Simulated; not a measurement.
## Rb₂SnI₆, settings compared

Launch command:

```bash
dft run input.yaml --threads 1 --pin off --max-ram 2560MiB --backend cpu --events-out ev --progress --plain --runs-dir out
```

Input:

```yaml
crystal:
  lattice:
    - [0.0, 5.845443, 5.845443]
    - [5.845443, 0.0, 5.845443]
    - [5.845443, 5.845443, 0.0]
  atoms:
    - { symbol: Sn, position: [0.0, 0.0, 0.0] }
    - { symbol: Rb, position: [0.25, 0.25, 0.25] }
    - { symbol: Rb, position: [0.75, 0.75, 0.75] }
    - { symbol: I, position: [0.755, 0.245, 0.245] }
    - { symbol: I, position: [0.245, 0.755, 0.245] }
    - { symbol: I, position: [0.245, 0.755, 0.755] }
    - { symbol: I, position: [0.755, 0.245, 0.755] }
    - { symbol: I, position: [0.245, 0.245, 0.755] }
    - { symbol: I, position: [0.755, 0.755, 0.245] }
  symmetry: { tolerance: 0.0003 }
kpoints:
  mp_grid: { grid: [3, 3, 3], shift: [0, 0, 0] }
magnetization:
  spin_polarized: false
scf:
  occupations: { method: fermi_dirac }
hamiltonian:
  pseudopotentials: { kind: paw }
  xc: pbe
basis:
  ecutwfc: 420
output:
  forces: true
  stress: true
  eigenvalues: true
  write_density: true
  write_potential: true
  elf: true
  volumetric_format: npy
```

Origin of the cell: a database entry, scaled a little.

The smearing width isn't typed, so it takes its default of 0.1 eV.

Output of this run (shortened):

```
Pseudopotentials: kind: paw
Pseudopotential: Sn, paw, valence charge 14, recommended cutoff 420 eV (normal), Sn.paw
Pseudopotential: Rb, paw, valence charge 9, recommended cutoff 420 eV (normal), Rb.paw
Pseudopotential: I, paw, valence charge 17, recommended cutoff 420 eV (normal), I.paw
Functional definition: PBE
  exchange = pbe_x(kappa = kappa, mu = beta*pi^2/3)
  correlation = pbe_c(beta = beta)
Crystal: 9 atoms, lattice volume = 399.468 Å³
Basis set: ecut = 420 eV, 7799 PW (Γ), exchange–correlation on 120×120×120 points (8 copies of the dense FFT grid, shifted against one another)
Bands: 81, of which v1, the nominal top of the filled ones, is band 67 counted from 1 (66 counted from 0)
Symmetry: 48 space group operations
Space group: Fm-3m (ITA 225), of the structure as read, at distance tolerance 2.2e-3 Å
[… 7 lines left out …]
Initial density: superposition of atomic densities (neutral atoms: chi_scale 0, normalization atom), corrected by the library's trained network
Functional: x = pbe(κ = 0.804, μ = 0.219515), c = pbe(β = 0.066725)
SCF iter   1: F=—  HF=-57644.141429 eV  Δρ=5.88e-4  dr2=1.11e-3  defer=23
SCF iter   2: F=—  HF=-57644.140116 eV  Δρ=3.51e-4  dr2=4.63e-4  defer=30
SCF iter   3: F=—  HF=-57644.140382 eV  Δρ=1.93e-4  dr2=8.01e-5  defer=30
SCF iter   4: F=—  HF=-57644.140821 eV  Δρ=5.02e-5  dr2=1.01e-5  defer=30
SCF iter   5: F=—  HF=-57644.140825 eV  Δρ=2.47e-5  dr2=5.50e-6  defer=30
SCF iter   6: F=-57644.140825 eV  HF=-57644.140825 eV  Δρ=3.86e-6  dr2=9.24e-8
SCF 1 converged in 6 iterations: F = -57644.140825 eV  dr2 = 9.24e-8
SCF converged after 6 iterations
Free energy (F): -57644.140825 eV
Harris-Foulkes:  -57644.140825 eV  (|F-HF|=1.10e-7)
Internal energy: -57644.109651 eV  (E = F + TS)
E sigma→0 (E₀):  -57644.125238 eV
Entropy (-TS):   -0.031174 eV (-3.464 meV/atom)
Fermi energy:    4.284861 eV
--- Per-component energies (eV) ---
  E_band       = -2726.358416
  E_kinetic    = 1704.225003
  E_local      = -16180.933639  (includes V_loc(G=0)·N_el)
  E_nonlocal   = -230.298217
  E_hartree    = 8027.146151
  E_xc         = -1410.224794
  E_vxc        = -1139.117469  (∫ρ·V_xc dr)
  E_paw        = -38273.765753  (= ΣΔE_a)
  E_vpaw       = -2934.519741  (= ΣTr[D̂ρ^β])
  E_aug_tail   = -0.000072  (compensation charges beyond the density's cutoff)
  E_ewald      = -11280.258331
  E_smearing   = -0.031174  (= −TS)
  Σ components = -57644.140825   (vs F -57644.140825, Δ=0.00e0)
--- Forces (eV/Å), atoms counted from 1 ---
  atom   1  Sn     0.000000    -0.000000     0.000000
  atom   2  Rb     0.000000    -0.000000    -0.000000
  atom   3  Rb     0.000000    -0.000000    -0.000000
  atom   4  I      0.247263    -0.000000     0.000000
  atom   5  I      0.000000     0.247263     0.000000
  atom   6  I     -0.247263    -0.000000     0.000000
  atom   7  I     -0.000000    -0.247263    -0.000000
  atom   8  I     -0.000000     0.000000     0.247263
  atom   9  I     -0.000000    -0.000000    -0.247263
  max |Σ_I F_I| component: 1.48e-18 eV/Å
--- Stress (GPa, compression-positive) ---
        0.863852       0.000000      -0.000000
       -0.000000       0.863852      -0.000000
       -0.000000       0.000000       0.863852
  P = ⅓ Tr σ = 0.8639 GPa (8.639 kbar)
```

The same input was run again with these changes:

1. `hamiltonian.pseudopotentials` { kind: paw } → { kind: nc, accuracy: standard }; `kpoints.mp_grid.grid` [3, 3, 3] → [2, 2, 2]
2. `basis.ecutwfc` 420 → "300 eV"; `scf.occupations.method` fermi_dirac → gaussian; `scf.occupations.width` default → 0.2
3. `scf.mixing.preconditioner` default → resta
4. `scf.eigensolver.kind` default → davidson; `hamiltonian.dispersion` default → d3bjatm

| run | end | SCF iterations | P (GPa) | max force component (eV/Å) | moment (μB) | ΔE(σ→0) (meV/atom) |
| --- | --- | --- | --- | --- | --- | --- |
| base | converged | 6 | 0.86 | 0.247 | – | 0 |
| 1 | converged | 9 | 0.92 | 0.271 | – | – |
| 2 | converged | 7 | 0.87 | 0.249 | – | 55.25 |
| 3 | converged | 6 | 0.86 | 0.247 | – | 0.00 |
| 4 | converged | 6 | -0.02 | 0.251 | – | – |

Energies are compared only where functional, datasets, charge and starting cell are the same.

Not properties of the system: run 1 (too coarse or loose: `kpoints.mp_grid.grid` = [2, 2, 2]), run 2 (too coarse or loose: `basis.ecutwfc` = "300 eV", `scf.occupations.width` = 0.2).

Caveats of the base run: no spin-orbit coupling, though heavy elements are present; the k mesh is coarse if the cell is a metal.

Run 1: the cutoff lies below the datasets' advice.
Run 2: the cutoff lies below the datasets' advice; wide smearing.

The base run ran for 14 s on 1 thread of Arm Neoverse V1, with other jobs on the host, peak memory 0.65 GiB, from the program's own first density.
